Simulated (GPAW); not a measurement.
Runs of GPAW 26.7.0 on ScS. It takes space group Fm-3m (No. 225, cubic). Conventional cell: a = 5.166 Å, b = 5.166 Å, c = 5.166 Å, α = 90.00°, β = 90.00°, γ = 90.00°. Sc (site symmetry m-3m) is surrounded by 6 S at 2.58 Å. S (site symmetry m-3m) is surrounded by 6 Sc at 2.58 Å. 

```csv
task,level,potentials or basis,k mesh,cutoff (eV),maxiter,band path,band points,data set,mesh quality,pressure (GPa),V0 of scaled cells (Å³/atom),B0 (GPa)
equation of state,LDA,"PAW data sets generated in the run's folder for this functional, pw",7 × 7 × 7,600,150,-,-,-,not flagged,-,16.56,119
equation of state,BP86+D4,"PAW data sets generated in the run's folder for this functional, pw",7 × 7 × 7,600,150,-,-,-,not flagged,-,(b),113
equation of state,PBEint,"PAW data sets generated in the run's folder for this functional, pw",7 × 7 × 7,600,150,-,-,-,not flagged,-,17.26,(a)
equation of state,PBEsol+D3(BJ),"PAW data sets generated in the run's folder for this functional, pw",7 × 7 × 7,600,150,-,-,-,not flagged,-,16.45,120
band structure,PBE,"PAW data sets generated in the run's folder for this functional, pw",7 × 7 × 7,600,150,"GXWKGLUWLK,UX",60,-,not flagged,2.9,-,-
equation of state,PBE,"GPAW PAW data sets (gpaw-data 1.2.1), pw",7 × 7 × 7,600,150,-,-,-,not flagged,-,17.71,100
equation of state,PBE,"JTH PAW 2.0, PBE, pw",7 × 7 × 7,600,150,-,-,"S jth, Sc jth",not flagged,-,17.76,98
band structure,BP86,"PAW data sets generated in the run's folder for this functional, pw",7 × 7 × 7,600,150,"GXWKGLUWLK,UX",60,-,not flagged,3.6,-,-
```

Alike in all rows: no spin polarisation; cell as given; smearing fermi-dirac 0.05 eV.

Question: Estimate the missing entries.

Answer: (a) 107; (b) 16.81.

Caveats: the program truncates these outside data sets (some runs).

Wall time of the runs with 2 atoms in the input: PBE band structure, 36 s; BP86 band structure, 37 s; LDA equation of state, 68 s; PBE equation of state (2 runs), 71 to 72 s each; PBEsol+D3(BJ) equation of state, 74 s; PBEint equation of state, 75 s; BP86+D4 equation of state, 80 s. They ran on one thread of Arm Neoverse V1. The times give a sense of scale, and aren't a controlled comparison. The hosts were shared, so the times are rough.
